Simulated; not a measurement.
Pt:

```
Pt
1.0
     2.76067    0.00000    0.00000
    -1.38033    2.39081    0.00000
     0.00000    0.00000    4.79213
Pt
2
Direct
  0.33333 0.66667 0.25000
  0.66667 0.33333 0.75000
```

This isn't the form of Pt at room conditions, which is fcc.

Base run:

* Program: an electronic-structure code
* Functional: r2SCAN
* Potentials or basis: all-electron LAPW, scalar-relativistic
* Cutoff: 273 eV (chosen from the basis error)
* Basis error allowed: 0.001 eV/atom
* k mesh: 11 × 11 × 6
* Occupations: fermi-dirac, width 0.05 eV
* Spin: no spin polarisation

Its results: pressure -6.2 GPa.

The run is repeated on the same cell with these changes: functional from r2SCAN to PBEsol. What comes out?

Pressure -10.7 GPa.

Of two timed runs behind this (inputs of 2 atoms), the shorter needed 49 s of wall time and the longer 61 s, on one thread of Arm Neoverse V1. The hosts were shared with other jobs. The program was a development build.
